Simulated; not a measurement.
# CdBr2: frozen-core PAW against all-electron methods

```yaml
crystal:
  lattice:
    - [1.97500, 1.14027, 6.22333]
    - [-1.97500, 1.14027, 6.22333]
    - [0.00000, -2.28053, 6.22333]
  atoms:
    - { symbol: Cd, position: [0.00000, 0.00000, 0.00000] }
    - { symbol: Br, position: [0.25000, 0.25000, 0.25000] }
    - { symbol: Br, position: [0.75000, 0.75000, 0.75000] }
```

Atoms are numbered in the order listed.

Conventional cell: a = 3.950 Å, b = 3.950 Å, c = 18.670 Å, α = 90.00°, β = 90.00°, γ = 120.00°. Cd (atom 1) is surrounded by 6 Br at 2.76 Å. Around Br (atom 2) lie 3 Cd at 2.76 Å.

The cell is COD entry 9009124, as deposited and not checked against the literature; nothing was relaxed. Its inner coordinates are ideal values, not refined ones.

Levels of theory: DFT, PBE, PAW with the program's default frozen-core files, scalar-relativistic; DFT, PBE, all-electron PAW with datasets made for the crystal, scalar-relativistic; DFT, PBE, all-electron LAPW, scalar-relativistic.

For PAW: a Γ-centred 7×7×7 k mesh, Fermi–Dirac smearing of 0.02 eV, cutoff 420 eV, no spin polarisation. The crystal-made all-electron datasets (AE datasets) take a cutoff of 240 eV at this cell. LAPW targets a basis error of 1 meV/atom. The runs share mesh, smearing and spin set-up. Plane-wave (PAW) pressures include the program's estimate of the Pulay term.

Stress and pressure are positive in compression.

Levels count from the top of the valence band.

```tsv
quantity	PAW	AE datasets	LAPW
pressure (GPa)	3.41	3.41	3.41
stress xx (GPa)	3.48	3.47	3.48
stress zz (GPa)	3.27	3.27	3.27
force on Br2, z (eV/Å)	-0.228	-0.228	-0.228
band gap (eV)	2.873	2.876	2.876
highest filled level at H2 (eV)	-0.482	-0.482	-0.482
lowest empty level at H2 (eV)	4.382	4.383	4.383
highest filled level at L (eV)	-0.415	-0.415	-0.415
lowest empty level at L (eV)	4.140	4.141	4.141
highest filled level at H0 (eV)	-0.482	-0.482	-0.482
lowest empty level at H0 (eV)	4.382	4.383	4.383
```

Timing: 3 timed runs behind this (inputs of 3 atoms) needed 21 to 51 s of wall time each, on one thread (processor not recorded). The program was a development build.
